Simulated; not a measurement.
**Kick test of a cell of GeP3**

It was relaxed at this level from a cell as deposited in COD.

All numbers below come from DFT PBE, scalar-relativistic, plane waves, PAW. Plane waves to 420 eV, a k mesh through Γ of 6×6×6 on the computed 8-atom cell and Gaussian smearing (0.10 eV); no spin polarisation.

The cell below (8 atoms, space group R-3m (No. 166)) is relaxed within its symmetry.

```yaml
crystal:
  lattice:
    - [3.54708, 2.04791, 3.37912]
    - [-3.54708, 2.04791, 3.37912]
    - [0.00000, -4.09582, 3.37912]
  atoms:
    - { symbol: Ge, position: [0.26165, 0.26165, 0.26165] }
    - { symbol: Ge, position: [0.73835, 0.73835, 0.73835] }
    - { symbol: P, position: [0.78761, 0.26497, 0.78761] }
    - { symbol: P, position: [0.78761, 0.78761, 0.26497] }
    - { symbol: P, position: [0.26497, 0.78761, 0.78761] }
    - { symbol: P, position: [0.21239, 0.73503, 0.21239] }
    - { symbol: P, position: [0.73503, 0.21239, 0.21239] }
    - { symbol: P, position: [0.21239, 0.21239, 0.73503] }
```

For the test it was strained at random (σ = 1.5 % a component), the atoms were moved at random (σ = 0.05 Å), and all was relaxed again on a coarse 6×6×6 mesh (in the run’s order of axes) with 0.20 eV smearing, with no symmetry imposed.

Problem. Is the structure stable against such a distortion?

Solution. It returns, within 1 meV/atom of the unmoved cell on that mesh and with the same symmetry when read at 0.1 Å. So it is stable against the distortions that fit this cell and that this random move excites. Modes that don't fit the cell aren't tested.

Wall time of the runs with 8 atoms in the input, where recorded: PBE single point, 7.2 s; PBE cell relaxation (2 runs), 66 s to 3.4 min each. They ran on one thread of Intel Xeon Platinum 8488C (Sapphire Rapids). Launch command: `dft run input.yaml --threads 1 --pin off --max-ram 2560MiB --backend cpu --events-out ev --progress --plain --runs-dir out`. This isn't a like-for-like benchmark. The hosts were shared, so the times are rough. The program was a development build.
